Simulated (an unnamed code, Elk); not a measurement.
ZnPd: a sweep of one setting

```
CELL_PARAMETERS angstrom
2.89914 0.00000 0.00000
0.00000 2.89914 0.00000
0.00000 0.00000 3.34600
ATOMIC_POSITIONS crystal
Zn 0.50000 0.50000 0.50000
Pd 0.00000 0.00000 0.00000
```

Atoms are numbered in the order listed.

The cell is COD entry 1538775, as deposited and not checked against the literature; nothing was relaxed.

Spin polarisation is left out, and whether a magnetic state lies lower isn't shown here.

Sphere radii of the base run: Zn 2.21, Pd 2.39 bohr.

These are results of Elk 11.2.3 with local patches, DFT, PBE, all-electron APW+lo, Dirac cores, scalar-relativistic bands, not measurements.

Settings: a Γ-centred 11×11×10 k mesh, Fermi–Dirac smearing of 0.0272 eV, R·Kmax = 8 on the mean sphere radius, lmax = 10, no spin polarisation; the unnamed code's LAPW agrees with Elk's plain run of this crystal in finding no gap (where the two part, Elk's levels and gaps are left out). One setting is then changed at a time.

| basis extension | free energy less the base's (meV/atom) | Vzz Pd2 (10²¹ V/m²) | Zn1 1s below the Fermi level (eV) | charge in the sphere of Zn1 (e) | loops | basis size at Γ |
| --- | --- | --- | --- | --- | --- | --- |
| as above (base) | 0.0 | 3.92 | 9520.23 | 28.596 | 20 | 179 |
| nxlo = 1 | -1.8 | 3.93 | 9520.23 | 28.596 | 20 | 193 |
| nxoapwlo = 1 (LAPW in place of APW) | 34.5 | 3.90 | 9520.20 | 28.595 | 19 | 179 |
| nxlo = 2 with conduction local orbitals | -2.6 | 3.86 | 9520.22 | 28.596 | 20 | 334 |
| linearisation energies follow the Fermi level | 0.0 | 3.92 | 9520.23 | 28.595 | 19 | 179 |

Wall-clock times with 2 atoms in the input: unnamed code, 42 s, on one thread of Intel Xeon Platinum 8375C (Ice Lake), where recorded. Some hosts were shared with other jobs. The unnamed code was a development build.
